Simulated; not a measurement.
The system is TiPbO3.

```
CELL_PARAMETERS angstrom
3.87955 0.00000 0.00000
0.00000 3.87955 0.00000
0.00000 0.00000 4.28589
ATOMIC_POSITIONS crystal
Pb 0.00000 0.00000 0.12359
Ti 0.50000 0.50000 0.58251
O 0.50000 0.50000 0.99578
O 0.50000 0.00000 0.49416
O 0.00000 0.50000 0.49416
```

The cell is a database's computed one.

* Program: an electronic-structure code
* Task: single point
* Functional: PBE
* Potentials or basis: built-in PAW
* Cutoff: 420 eV (not typed: the program's choice for these potentials)
* k mesh: 7 × 7 × 6
* Occupations: fermi-dirac, width 0.05 eV
* Spin: no spin polarisation

On this cell: pressure 3.5 GPa; largest force 0.159 eV/Å; band gap on the k mesh 1.92 eV, indirect (least direct gap 2.41 eV).

The same run follows on a disturbed copy (atoms moved at random, drawn with an rms of 0.05 Å):

```
Pb Ti O
1.0
     3.87955    0.00000    0.00000
     0.00000    3.87955    0.00000
     0.00000    0.00000    4.28589
Pb Ti O
1 1 3
Direct
  0.00153 0.99649 0.11786
  0.49936 0.50754 0.56637
  0.51828 0.49641 0.00701
  0.50552 0.00623 0.49219
  0.99524 0.50552 0.49461
```

**Question.** What does the disturbed cell give?

**Answer.** The energy moves by +26.0 meV/atom; pressure 0.8 GPa; largest force 1.549 eV/Å; band gap on the k mesh 1.57 eV, indirect (least direct gap 2.23 eV).

Forces in eV/Å, atoms in the order of the input:
```
Pb  -0.082  0.124 -0.404
Ti   0.115 -0.165  1.536
O   -0.345  0.189 -1.413
O   -0.180 -0.149  0.161
O    0.492  0.002  0.121
```

Stress tensor (GPa, compression positive):
```
 3.35  0.03 -0.32
 0.03  3.19 -0.16
-0.32 -0.16 -4.22
```

Caveats: odd divisions of the mesh miss points on the zone boundary, where band edges often lie, so the gap on the mesh can be too wide; spin-orbit coupling is left out, which as a rule narrows the gap of such compounds by several tenths of an eV.

A k mesh can miss the band edges.

Timing: of two timed runs behind this (PBE single point; inputs of 5 atoms), the shorter took 3.9 s of wall time and the longer 13 s, on one thread of Intel Xeon at 2.3 GHz. Launch command: `dft run input.yaml --threads 1 --pin off --max-ram 3584MiB --backend cpu --events-out ev --progress --plain --runs-dir out`. The hosts were shared with other jobs. The program was a development build.
